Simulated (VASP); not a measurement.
Runs of VASP 6.6.1 on KNbO3. The structure is tetragonal, space group P4mm (No. 99). Conventional cell: a = 3.996 Å, b = 3.996 Å, c = 4.063 Å, α = 90.00°, β = 90.00°, γ = 90.00°. Nb (site symmetry 4mm) is surrounded by 5 O at 1.85 to 2.00 Å. Around K (site symmetry 4mm) lie 12 O at 2.79 to 2.91 Å. O (site symmetry 2mm) is surrounded by 2 Nb at 2.00 Å. O (site symmetry 4mm) is surrounded by 1 Nb at 1.85 Å. Measurements of this composition are mostly on another form, of space group No. 38.

```tsv
cell	target pressure	gap on the mesh (eV)	pressure (GPa)	largest force (eV/Å)
relaxed	-	(b)	0.0	0.01
relaxed to 5 GPa	5 GPa	1.77	5.0	0.01
relaxed to 10 GPa	10 GPa	1.80	10.0	-
relaxed to 2 GPa	2 GPa	(a)	2.0	0.01
relaxed to 20 GPa	20 GPa	1.87	20.0	0.01
relaxed to 30 GPa	30 GPa	1.93	30.0	-
```

Alike in all rows: task relaxation of cell and atoms; level PBE; potentials or basis VASP PAW PBE potentials, release 64 (Nb_sv, K_sv, O); no spin polarisation; k mesh 5 × 5 × 5; cutoff (eV) 600; smearing fermi-dirac 0.05 eV.

Q: Fill in the values left out.

A: (a) 1.75; (b) 1.74.

Caveats: an odd mesh through Γ misses points on the zone boundary, where band edges often lie; the cell is relaxed towards a set pressure, so the enthalpy falls and the energy may rise (some runs).

A k mesh can miss the band edges, and the runs leave out spin-orbit coupling on Nb.

Cost: 6 timed runs behind this (PBE cell relaxation; inputs of 5 atoms) took 1.9 to 6.3 min of wall time each (median 4.6 min), on one MPI rank of AMD EPYC 7R43 (Zen 3). Launch command: `mpirun -np 1 vasp_std > vasp.out`. The hosts were shared with other jobs, which can slow a run.
